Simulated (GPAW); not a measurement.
The system is ZrC.

```
CELL_PARAMETERS angstrom
0.00000 2.36500 2.36500
2.36500 0.00000 2.36500
2.36500 2.36500 0.00000
ATOMIC_POSITIONS crystal
Zr 0.50000 0.50000 0.50000
C 0.00000 0.00000 0.00000
```

| Item | Value |
| --- | --- |
| Program | GPAW 26.7.0 |
| Task | relaxation of cell and atoms |
| Functional | PBEsol |
| Dispersion | D4 |
| Potentials or basis | PAW data sets generated in the run's folder for this functional |
| Cutoff | 800 eV |
| Basis | pw |
| k mesh | 10 × 10 × 10 |
| Occupations | fermi-dirac, width 0.05 eV |
| Spin | no spin polarisation |

At the start: pressure -11.1 GPa; volume 13.23 Å³/atom.

Question: How do energy, volume and symmetry change on relaxing?

Answer: Over 4 steps the energy falls by 23.2 meV/atom and the volume is 12.57 Å³/atom (-5.0 %); space group Fm-3m (No. 225, to 0.05 Å).

Step by step:
| step | energy change (eV) | largest force (eV/Å) | pressure (GPa) | volume (Å³) |
| --- | --- | --- | --- | --- |
| 1 | 0.0000 | 0.0000 | -11.12 | 26.46 |
| 2 | -0.0289 | 0.0000 | -7.13 | 25.94 |
| 3 | -0.0464 | 0.0000 | 0.42 | 25.09 |
| 4 | -0.0465 | 0.0000 | -0.01 | 25.13 |

Final structure:
```
CELL_PARAMETERS angstrom
0.00000 2.32494 2.32494
2.32494 0.00000 2.32494
2.32494 2.32494 0.00000
ATOMIC_POSITIONS crystal
Zr 0.50000 0.50000 0.50000
C 0.00000 0.00000 0.00000
```

Caveat: the real-space grid changes only in steps as the cell moves; pairwise dispersion overbinds metals, which lowers pressure and volume.

The PBEsol+D4 cell relaxation behind this (2 atoms in its input) took 3.5 min on one thread of Arm Neoverse V1. The host was shared with other jobs.
